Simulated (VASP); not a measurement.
Set up this calculation in VASP 6.6.1, as the native input.

```
Task                   : electric field gradients
Functional             : PBE
Potentials or basis    : VASP PAW PBE potentials, release 64 (Sr_sv, Ga_d, Si, H)
Cutoff                 : 520 eV
k mesh                 : 7 × 7 × 6
Occupations            : fermi-dirac, width 0.03 eV
Spin                   : no spin polarisation
Dipole correction      : no
Further INCAR settings : ALGO = Normal; EDIFF = 1e-08; NBANDS = 22
```

The structure of SrGaSiH lies in POSCAR:

```
SrGaSiH
1.0
    4.1880995698      0.0000000000      0.0000000000
   -2.0940497849      3.6270006210      0.0000000000
    0.0000000000      0.0000000000      5.0025000000
Sr Ga Si H
1 1 1 1
Direct
    0.0000000000      0.0000000000      0.0000000000
    0.6666666667      0.3333333333      0.5494000000
    0.3333333333      0.6666666667      0.4444000000
    0.6666666667      0.3333333333      0.9031000000
```

These files were run (other wordings do the same):

INCAR

```
PREC = Accurate
ENCUT = 520
EDIFF = 1E-8
ISMEAR = -1
SIGMA = 0.03
LREAL = F
LASPH = T
NELM = 100
ALGO = Normal
ISIF = 2
LWAVE = F
LCHARG = F
GGA = PE
LEFG = T
NBANDS = 22
```

KPOINTS

```
regular mesh
0
Gamma
  7 7 6
```

Potentials or basis: VASP PAW PBE potentials, release 64 (Sr_sv, Ga_d, Si, H).

Run with:

```sh
$ cat potpaw_PBE.64/Sr_sv/POTCAR potpaw_PBE.64/Ga_d/POTCAR potpaw_PBE.64/Si/POTCAR potpaw_PBE.64/H/POTCAR > POTCAR
$ mpirun -np 1 vasp_std > vasp.out
```

It gave:

```
Pressure               : 0.1 GPa
Largest force          : 0.014 eV/Å
Band gap on the k mesh : 0.53 eV, indirect (least direct gap 1.12 eV)
```

Caveat: an odd mesh through Γ misses points on the zone boundary, where band edges often lie.

Wall time 68 s on 1 thread of Intel(R) Xeon(R) Platinum 8259CL CPU @ 2.50GHz (Skylake/Cascade Lake), on a shared host, peak memory 0.24 GiB.
